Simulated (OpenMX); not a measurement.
Runs of OpenMX 3.8.5 on InTe. The structure is cubic, space group Fm-3m (No. 225). Conventional cell: a = 6.160 Å, b = 6.160 Å, c = 6.160 Å, α = 90.00°, β = 90.00°, γ = 90.00°. Around Te (site symmetry m-3m) lie 6 In at 3.08 Å. In (site symmetry m-3m) has 6 Te at 3.08 Å as nearest neighbours. 

```csv
task,level,potentials or basis,spin,cell,max SCF cycles,"grid points, held for all volumes",gap on the mesh (eV),pressure (GPa),moment (μB)
single point,LDA-PW92,"OpenMX 2013 LDA set, Te7.0-s3p2d2, In7.0-s3p2d1, grid cutoff 500 Ry","collinear, random start",as given,100,-,none,0.6,0.00
band structure,LDA,"OpenMX 2013 LDA set, Te7.0-s3p2d2f1, In7.0-s3p2d2, grid cutoff 500 Ry",off,as given,100,-,-,(a),-
single point,LDA-PW92,"OpenMX 2013 LDA set, Te7.0-s3p2d2, In7.0-s3p2d1, fixed grid of 48 × 48 × 48 points","collinear, random start","strain xx of 0.005 (engineering), atoms clamped",100,-,none,0.3,0.00
single point,LDA-PW92,"OpenMX 2013 LDA set, Te7.0-s3p2d2, In7.0-s3p2d1, fixed grid of 48 × 48 × 48 points","collinear, random start","strain xx of -0.005 (engineering), atoms clamped",100,-,none,0.8,0.00
single point,LDA-PW92,"OpenMX 2013 LDA set, Te7.0-s3p2d2, In7.0-s3p2d1, fixed grid of 48 × 48 × 48 points","collinear, random start","strain yz of -0.005 (engineering), atoms clamped",100,-,none,0.6,0.00
single point,LDA-PW92,"OpenMX 2013 LDA set, Te7.0-s3p2d2, In7.0-s3p2d1, fixed grid of 48 × 48 × 48 points","collinear, random start","strain yz of 0.005 (engineering), atoms clamped",100,-,none,0.6,0.00
```

Alike in all rows: k mesh 9 × 9 × 9; smearing fermi-dirac 0.05 eV.

Task: Estimate the missing entries.

Result: (a) 0.0.

Caveats: the basis of atomic orbitals isn't converged, which shifts pressures, moduli and gaps; spin-orbit coupling is left out, which moves the levels of the heavy elements (some runs).

A k mesh can miss the band edges, and the runs leave out spin-orbit coupling on In, Te.

A gap of «none» marks a metal or a gap under the smearing width.

Wall-clock times with 2 atoms in the input: LDA-PW92 single point (5 runs), 71 to 78 s each on one thread of Arm Neoverse V2; LDA band structure, 88 s on one thread of Arm Neoverse V1. Launch command: `openmx InTe.dat -nt 1 > InTe.std`. This isn't a like-for-like benchmark. The hosts were shared, so the times are rough.
